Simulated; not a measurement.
**Pb under changes of volume**

One of the cells (32.418 Å³/atom); the others are scaled copies at fixed shape and fractional positions:

```xyz
2
Lattice="3.0386 -1.7503 0.0000 3.0386 1.7503 0.0000 -2.1155 0.0000 6.0952" Properties=species:S:1:pos:R:3 pbc="T T T"
Pb    3.9848    0.0000    4.4269
Pb   -0.0230    0.0000    1.6683
```

This isn't the form of Pb at room conditions, which is fcc.

* Program: an electronic-structure code
* Functional: r2SCAN
* Potentials or basis: all-electron LAPW, scalar-relativistic
* Cutoff: 174 eV (chosen from the basis error)
* Basis error allowed: 0.001 eV/atom
* k mesh: 9 × 9 × 5
* Occupations: fermi-dirac, width 0.05 eV
* Spin: no spin polarisation

```tsv
volume (Å³/atom)	energy over the lowest point (meV/atom)	pressure (GPa)	largest force (eV/Å)
30.473	12.24	2.6	0.040
31.121	?	?	?
31.769	0.20	0.5	0.116
32.418	0.00	-0.4	0.153
33.066	3.12	-1.1	0.188
33.714	9.20	-1.8	0.220
34.363	17.92	-2.4	0.249
```

Question: What does the run at 31.121 Å³/atom give?

Answer: Energy over the lowest point 4.11 meV/atom; pressure 1.5 GPa; largest force 0.077 eV/Å.

Worked out: A Birch-Murnaghan fit of order 3 (a polynomial in V^(-2/3)) to the other rows has its minimum at 32.13 Å³/atom with B0 = V·E''(V) = 43 GPa and B' = 4.7 at fixed shape and positions, which overstates the stiffness. It gives 4.13 meV/atom at 31.121 Å³/atom, against the run's 4.11, and -dE/dV = 1.5 GPa, against 1.5.

Energies are extrapolated to zero smearing.

Timing: 7 timed runs behind this (r2SCAN single point; inputs of 2 atoms) took 30 s of wall time each, on one thread of Intel Xeon Platinum 8488C (Sapphire Rapids). Launch command: `dft run input.yaml --threads 1 --pin off --max-ram 3072MiB --backend cpu --events-out ev --progress --plain --runs-dir out`. The hosts were shared, and the program was a development build.
